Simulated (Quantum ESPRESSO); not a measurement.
# HgTe (I-4m2) in Quantum ESPRESSO: reference runs, part 2 of 2

Quantum ESPRESSO 7.5. The steps go on from the part before.

## Step 6: Single point, PBE, 28.35 Å³/atom

pw.in

```
&CONTROL
  calculation = 'scf'
  prefix = 'pwscf'
  outdir = './tmp'
  pseudo_dir = './pseudo'
  tprnfor = .true.
  tstress = .true.
  disk_io = 'nowf'
/
&SYSTEM
  ibrav = 0
  nat = 2
  ntyp = 2
  ecutwfc = 60
  ecutrho = 440
  nbnd = 20
  occupations = 'smearing'
  smearing = 'fd'
  degauss = 0.00367493
/
&ELECTRONS
  conv_thr = 4d-10
  electron_maxstep = 120
  mixing_beta = 0.5
/
ATOMIC_SPECIES
Hg   200.5920 Hg_ONCV_PBE-1.0.oncvpsp.upf
Te   127.6000 Te_pbe_v1.uspp.F.UPF
CELL_PARAMETERS angstrom
  -3.0251620955    3.0251620955    1.5489438457
   3.0251620955   -3.0251620955    1.5489438457
   3.0251620955    3.0251620955   -1.5489438457
ATOMIC_POSITIONS crystal
Hg     0.7500000000    0.2500000000    0.5000000000
Te     0.0000000000    0.0000000000    0.0000000000
K_POINTS automatic
10 10 10 0 0 0
```

Potentials or basis: SSSP 1.3 efficiency PBE.

Launch:

```sh
$ OMP_NUM_THREADS=1 mpirun -n 2 pw.x -nk 2 -in pw.in > pw.out
```

pw.out:

```text
This program is part of the open-source Quantum ESPRESSO suite
     for quantum simulation of materials; please cite
[... 6 lines left out ...]
     using ibrav=0 with symmetry is DISCOURAGED, use correct ibrav instead

     K-points division:     npool     =       2
     Subspace diagonalization in iterative solution of the eigenvalue problem:
     a serial algorithm will be used

     G-vector sticks info
     --------------------
     sticks:   dense  smooth     PW     G-vecs:    dense   smooth      PW
     Sum        1651     909    315                59631    24099    4853

     Using Slab Decomposition

     bravais-lattice index     =            0
     lattice parameter (alat)  =       8.5982  a.u.
     unit-cell volume          =     382.6393 (a.u.)^3
     number of atoms/cell      =            2
     number of atomic types    =            2
     number of electrons       =        26.00
     number of Kohn-Sham states=           20
     kinetic-energy cutoff     =      60.0000  Ry
     charge density cutoff     =     440.0000  Ry
     scf convergence threshold =      4.0E-10
     mixing beta               =       0.5000
     number of iterations used =            8  plain     mixing
     Exchange-correlation= SLA  PW   PBE  PBE
                           (   1   4   3   4   0   0   0)

     celldm(1)=   8.598241  celldm(2)=   0.000000  celldm(3)=   0.000000
     celldm(4)=   0.000000  celldm(5)=   0.000000  celldm(6)=   0.000000

     crystal axes: (cart. coord. in units of alat)
               a(1) = (  -0.664872   0.664872   0.340428 )
               a(2) = (   0.664872  -0.664872   0.340428 )
               a(3) = (   0.664872   0.664872  -0.340428 )

     reciprocal axes: (cart. coord. in units 2 pi/alat)
               b(1) = ( -0.000000  0.752025  1.468741 )
               b(2) = (  0.752025 -0.000000  1.468741 )
               b(3) = (  0.752025  0.752025  0.000000 )

     PseudoPot. # 1 for Hg read from file:
     Hg_ONCV_PBE-1.0.oncvpsp.upf
     Pseudo is Norm-conserving, Zval = 20.0
     Generated using ONCVPSP code by D. R. Hamann
     Using radial grid of 1262 points,  8 beta functions with:
                l(1) =   0
                l(2) =   0
                l(3) =   1
                l(4) =   1
                l(5) =   2
                l(6) =   2
                l(7) =   3
                l(8) =   3

     PseudoPot. # 2 for Te read from file:
     Te_pbe_v1.uspp.F.UPF
     Pseudo is Ultrasoft + core correction, Zval =  6.0
     Generated by new atomic code, or converted to UPF format
     Using radial grid of  891 points,  5 beta functions with:
                l(1) =   0
                l(2) =   0
                l(3) =   1
                l(4) =   1
                l(5) =   2
     Q(r) pseudized with  6 coefficients,  rinner =    1.800   1.800   1.800
                                                       1.800   1.800

     atomic species   valence    mass     pseudopotential
     Hg               20.00   200.59200     Hg( 1.00)
     Te                6.00   127.60000     Te( 1.00)

      8 Sym. Ops. (no inversion) found

   Cartesian axes

     site n.     atom                  positions (alat units)
         1        Hg     tau(   1) = (   0.0000000   0.6648718   0.1702139  )
         2        Te     tau(   2) = (   0.0000000   0.0000000   0.0000000  )

     number of k points=   102  Fermi-Dirac smearing, width (Ry)=  0.0037

     Number of k-points >= 100: set verbosity='high' to print them.

     Dense  grid:    59631 G-vectors     FFT dimensions: (  60,  60,  60)

     Smooth grid:    24099 G-vectors     FFT dimensions: (  45,  45,  45)

     Initial potential from superposition of free atoms

     starting charge      25.9997, renormalised to      26.0000
     Starting wfcs are   14 randomized atomic wfcs +    6 random wfcs

     Self-consistent Calculation

     iteration #  1     ecut=    60.00 Ry     beta= 0.50
     Davidson diagonalization with overlap
     ethr =  1.00E-02,  avg # of iterations =  6.7

     Threshold (ethr) on eigenvalues was too large:
     Diagonalizing with lowered threshold

     Davidson diagonalization with overlap
     ethr =  1.76E-04,  avg # of iterations =  5.7

     total energy              =    -336.61866571 Ry
     estimated scf accuracy    <       0.04564046 Ry

     iteration #  2     ecut=    60.00 Ry     beta= 0.50
     Davidson diagonalization with overlap
     ethr =  1.76E-04,  avg # of iterations =  2.1
[... 4 lines left out ...]
     iteration #  3     ecut=    60.00 Ry     beta= 0.50
     Davidson diagonalization with overlap
     ethr =  6.25E-05,  avg # of iterations =  1.6

     total energy              =    -336.63533620 Ry
     estimated scf accuracy    <       0.00053336 Ry

     iteration #  4     ecut=    60.00 Ry     beta= 0.50
     Davidson diagonalization with overlap
     c_bands:  1 eigenvalues not converged
     ethr =  2.05E-06,  avg # of iterations =  6.7

     total energy              =    -336.63542480 Ry
     estimated scf accuracy    <       0.00002444 Ry

     iteration #  5     ecut=    60.00 Ry     beta= 0.50
     Davidson diagonalization with overlap
     ethr =  9.40E-08,  avg # of iterations =  2.8

     total energy              =    -336.63542883 Ry
     estimated scf accuracy    <       0.00000506 Ry
[... 26 lines left out ...]
     total energy              =    -336.63543033 Ry
     estimated scf accuracy    <          2.9E-09 Ry

     iteration # 10     ecut=    60.00 Ry     beta= 0.50
     Davidson diagonalization with overlap
     ethr =  1.13E-11,  avg # of iterations =  2.0

     End of self-consistent calculation

     Number of k-points >= 100: set verbosity='high' to print the bands.

     the Fermi energy is     9.7217 ev

!    total energy              =    -336.63543033 Ry
     estimated scf accuracy    <          9.6E-12 Ry
     smearing contrib. (-TS)   =      -0.00073671 Ry
     internal energy E=F+TS    =    -336.63469361 Ry

     The total energy is F=E-TS. E is the sum of the following terms:
     one-electron contribution =    -210.93986358 Ry
     hartree contribution      =     109.07096398 Ry
     xc contribution           =     -41.87235771 Ry
     ewald contribution        =    -192.89343630 Ry

     convergence has been achieved in  10 iterations

     Forces acting on atoms (cartesian axes, Ry/au):

     atom    1 type  1   force =     0.00000000    0.00000000    0.00000000
     atom    2 type  2   force =     0.00000000    0.00000000    0.00000000

     Total force =     0.000000     Total SCF correction =     0.000000

     Computing stress (Cartesian axis) and pressure

          total   stress  (Ry/bohr**3)                   (kbar)     P=        6.75
  -0.00006581  -0.00000000  -0.00000000           -9.68       -0.00       -0.00
  -0.00000000  -0.00006581  -0.00000000           -0.00       -9.68       -0.00
  -0.00000000  -0.00000000   0.00026928           -0.00       -0.00       39.61

=------------------------------------------------------------------------------=
   JOB DONE.
=------------------------------------------------------------------------------=
```

What came out:

- Free energy: -4580.1584 eV
- Pressure: 0.7 GPa
- Band gap on the k mesh: none (metal or under the smearing width)

## Step 7: Single point, PBE, 28.93 Å³/atom

pw.in: that of step 6 with these lines changed.

```diff
@@ -29,5 +29,5 @@
 CELL_PARAMETERS angstrom
-  -3.0251620955    3.0251620955    1.5489438457
-   3.0251620955   -3.0251620955    1.5489438457
-   3.0251620955    3.0251620955   -1.5489438457
+  -3.0456030000    3.0456030000    1.5594100000
+   3.0456030000   -3.0456030000    1.5594100000
+   3.0456030000    3.0456030000   -1.5594100000
 ATOMIC_POSITIONS crystal
```

Launch:

```sh
$ OMP_NUM_THREADS=1 mpirun -n 2 pw.x -nk 2 -in pw.in > pw.out
```

It converged, with:

```
Free energy            : -4580.1603 eV
Pressure               : -0.2 GPa
Band gap on the k mesh : none (metal or under the smearing width)
```

## Step 8: Single point, PBE, 29.51 Å³/atom

pw.in: that of step 7 with these lines changed.

```diff
@@ -29,5 +29,5 @@
 CELL_PARAMETERS angstrom
-  -3.0456030000    3.0456030000    1.5594100000
-   3.0456030000   -3.0456030000    1.5594100000
-   3.0456030000    3.0456030000   -1.5594100000
+  -3.0657731441    3.0657731441    1.5697375195
+   3.0657731441   -3.0657731441    1.5697375195
+   3.0657731441    3.0657731441   -1.5697375195
 ATOMIC_POSITIONS crystal
```

Launch:

```sh
$ OMP_NUM_THREADS=1 mpirun -n 2 pw.x -nk 2 -in pw.in > pw.out
```

It converged, with:

* Free energy: -4580.1563 eV
* Pressure: -1.0 GPa
* Band gap on the k mesh: none (metal or under the smearing width)

## Step 9: Single point, PBE, 30.09 Å³/atom

pw.in: that of step 8 with these lines changed.

```diff
@@ -29,5 +29,5 @@
 CELL_PARAMETERS angstrom
-  -3.0657731441    3.0657731441    1.5697375195
-   3.0657731441   -3.0657731441    1.5697375195
-   3.0657731441    3.0657731441   -1.5697375195
+  -3.0856813198    3.0856813198    1.5799309059
+   3.0856813198   -3.0856813198    1.5799309059
+   3.0856813198    3.0856813198   -1.5799309059
 ATOMIC_POSITIONS crystal
```

Potentials or basis: SSSP 1.3 efficiency PBE.

Launch:

```sh
$ OMP_NUM_THREADS=1 mpirun -n 2 pw.x -nk 2 -in pw.in > pw.out
```

Results (log left out):

| Item | Value |
| --- | --- |
| Free energy | -4580.1470 eV |
| Pressure | -1.7 GPa |
| Band gap on the k mesh | none (metal or under the smearing width) |

## Step 10: Single point, PBE, 30.66 Å³/atom

pw.in: that of step 9 with these lines changed.

```diff
@@ -29,5 +29,5 @@
 CELL_PARAMETERS angstrom
-  -3.0856813198    3.0856813198    1.5799309059
-   3.0856813198   -3.0856813198    1.5799309059
-   3.0856813198    3.0856813198   -1.5799309059
+  -3.1053358708    3.1053358708    1.5899944314
+   3.1053358708   -3.1053358708    1.5899944314
+   3.1053358708    3.1053358708   -1.5899944314
 ATOMIC_POSITIONS crystal
```

Launch:

```sh
$ OMP_NUM_THREADS=1 mpirun -n 2 pw.x -nk 2 -in pw.in > pw.out
```

The run converged. Its results:

- Free energy: -4580.1331 eV
- Pressure: -2.3 GPa
- Band gap on the k mesh: none (metal or under the smearing width)

## Step 11: Equation of state, PBE

Potentials or basis: SSSP 1.3 efficiency PBE.

This step only gathers the single runs of the series.

Results:

```
Equilibrium volume                        : 28.82 Å³/atom
Bulk modulus at fixed shape and positions : 42 GPa
Pressure derivative of the bulk modulus   : 5.4
```

Energy against volume, from the lowest point:
| volume (Å³/atom) | energy (meV/atom) |
| --- | --- |
| 27.193 | 13.54 |
| 27.772 | 5.33 |
| 28.351 | 0.97 |
| 28.929 | 0.00 |
| 29.508 | 2.02 |
| 30.086 | 6.66 |
| 30.665 | 13.60 |

Caveat: the cell was scaled at fixed shape and fractional positions, which overstates the stiffness of a crystal with free parameters, most of all of layers and chains. The run has no spin-orbit coupling, so splittings on Hg, Te are missing.

## Step 12: The runs side by side

| task | cell | gap on the mesh (eV) | pressure (GPa) |
| --- | --- | --- | --- |
| single point | as given | none | -0.2 |
| single point | atoms moved at random, drawn with an rms of 0.05 Å | none | -0.2 |
| equation of state | as given | - | - |

Alike in all rows: level PBE; potentials or basis SSSP 1.3 efficiency PBE; no spin polarisation; k mesh 10 × 10 × 10; cutoff (eV) 816; smearing fermi-dirac 0.05 eV.

Caveats: the cell was scaled at fixed shape and fractional positions, which overstates the stiffness of a crystal with free parameters, most of all of layers and chains (some runs).

Absolute energies hang on the potentials; compare differences alone.
